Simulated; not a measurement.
CSO:

```
S O C
1.0
     2.60072   -3.62786    0.00000
     2.60072    3.62786    0.00000
    -0.93099    0.00000    4.14162
S O C
1 1 1
Direct
  0.31168 0.31168 0.99850
  0.78374 0.78374 0.43643
  0.58039 0.58039 0.24835
```

The cell comes from a database or a generator and needn't be the stable form of this composition.

```yaml
Program: an electronic-structure code
Task: single point
Functional: PBE
Potentials_or_basis: built-in PAW
Cutoff: "420 eV (not typed: the program's choice for these potentials)"
k_mesh: 7 × 7 × 7
Occupations: fermi-dirac, width 0.05 eV
Spin: no spin polarisation
```

On this cell: pressure 0.1 GPa; largest force 0.988 eV/Å; band gap on the k mesh 4.92 eV, indirect (least direct gap 4.99 eV).

The same run follows on a disturbed copy (atoms moved at random, drawn with an rms of 0.05 Å):

```
CELL_PARAMETERS angstrom
2.60072 -3.62786 0.00000
2.60072 3.62786 0.00000
-0.93099 0.00000 4.14162
ATOMIC_POSITIONS crystal
S 0.31278 0.30997 0.98985
O 0.78950 0.78053 0.42824
C 0.58796 0.58419 0.26427
```

Task: What does the disturbed cell give?

Result: The energy moves by +82.6 meV/atom; pressure 2.3 GPa; largest force 7.908 eV/Å; band gap on the k mesh 4.57 eV, indirect (least direct gap 4.63 eV).

Forces on the atoms (eV/Å):
```
S    1.394  0.027  1.685
O    4.317 -0.049  3.785
C   -5.710  0.022 -5.470
```

Stress tensor (GPa, compression positive):
```
 5.09 -0.16  2.85
-0.16  0.06 -0.13
 2.85 -0.13  1.77
```

Caveats: odd divisions of the mesh miss points on the zone boundary, where band edges often lie, so the gap on the mesh can be too wide.

A k mesh can miss the band edges.

Timing: of two timed runs behind this (PBE single point; inputs of 3 atoms), the shorter needed 2.7 s of wall time and the longer 4.7 s, on 2 threads of Intel Xeon 6975P-C (Granite Rapids). Launch command: `dft run input.yaml --threads 2 --pin off --max-ram 5120MiB --backend cpu --events-out ev --progress --plain --runs-dir out`. The hosts were shared, so the times are rough. The program was a development build.
